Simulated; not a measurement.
# SrCd (Pm-3m): electronic heat capacity and spin susceptibility from the density of states

These are results of DFT r2SCAN, scalar-relativistic, plane waves, PAW, not measurements.

Cutoff 500 eV; k points 10×10×10 on the computed 2-atom cell (Γ-centred); Gaussian smearing, width 0.10 eV; no spin polarisation.

Relaxed cell: Pm-3m, a = 4.044 Å, b = 4.044 Å, c = 4.044 Å, α = 90.00°, β = 90.00°, γ = 90.00°, 2 atoms in the primitive cell. Whether it is the stable form of this composition wasn't checked.

The density of states at the Fermi level is 1.394 states/eV in the cell of 2 atoms (1 formula unit; both spins, tetrahedra on a 15×15×15 mesh).

Problem. What Sommerfeld coefficient and Pauli susceptibility does this give?

Solution. Per formula unit N(E_F) = 1.394 states/eV. γ = (π²/3) k_B² N(E_F) N_A = 2.357 mJ/(mol K²) per state/eV, so γ = 3.3 mJ/(mol K²), a mole of formula units. χ_P = μ_B² N(E_F) N_A = 3.23×10⁻⁵ emu/mol per state/eV gives 4.5×10⁻⁵ emu/mol. This is the bare band result: a measured γ of the same phase is as a rule larger by a factor 1 + λ from phonons and spin fluctuations, the spin part of χ is larger by the Stoner factor, and a measured χ also holds orbital and core terms. N(E_F) at one energy is sensitive to the mesh where the density of states has sharp peaks.

Cost: 1 run of about 0.46 core-minutes, on Arm Neoverse V2 (shared hosts).